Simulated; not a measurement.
What a change of settings does to a run on CuPd

The cell is COD entry 9008813, as deposited and not checked against the literature; nothing was relaxed. The listed cell was then made from it by scaling, straining or moving an atom.

First run: DFT, PBEsol, PAW with the program's default frozen-core files, scalar-relativistic.

Command: `dft run input.yaml --threads 1 --pin off --max-ram 2048MiB --backend cpu --events-out ev --progress --plain --runs-dir out` The run took 6.9 s on 1 thread of Arm Neoverse V2, on a shared host, peak memory 0.39 GiB.

```yaml
crystal:
  lattice:
    - [3.0273202986, 0.0, 0.0]
    - [0.0, 3.0273202986, 0.0]
    - [0.0, 0.0, 3.0273202986]
  atoms:
    - { symbol: Cu, position: [0.0, 0.0, 0.0] }
    - { symbol: Pd, position: [0.5, 0.5, 0.5] }
kpoints:
  mp_grid: { grid: [14, 14, 14] }
scf:
  occupations: { method: fermi_dirac, width: 0.05 }
hamiltonian:
  xc: pbesol
  pseudopotentials: { kind: paw }
output:
  forces: true
  stress: true
  eigenvalues: true
  efg: { contact_densities: true }
  write_density: true
  write_potential: true
  elf: true
  volumetric_format: npy
```

Result: converged; pressure -10.22 GPa; 6 SCF iterations.

Spin polarisation is left out, and whether a magnetic state lies lower isn't shown here.

A second run of a changed input logged this at its end:

```
Error: inconsistent input (hamiltonian.hubbard.sites[].l, hamiltonian.hubbard.sites[].shell): the file of Pd doesn't list 4f, and it can't be added: PBE doesn't bind the shell 4f of the free atom, whose level lies at +1.11 eV. Type an atom or ion with it (hamiltonian.pseudopotentials.projection_atoms), take another file or name another shell
```

Question: What was wrong with the input?

Answer: A U on a shell that isn't there, by this change (others could give a like log):
```diff
@@ -11,7 +11,9 @@
 scf:
   occupations: { method: fermi_dirac, width: 0.05 }
+  max_iter: 50
 hamiltonian:
   xc: pbesol
   pseudopotentials: { kind: paw }
+  hubbard: { sites: [{ species: Pd, l: f, u_eff: 4.0 }] }
 output:
   forces: true
@@ -19,7 +21,3 @@
   eigenvalues: true
   efg: { contact_densities: true }
-  write_density: true
-  write_potential: true
-  elf: true
-  volumetric_format: npy
```
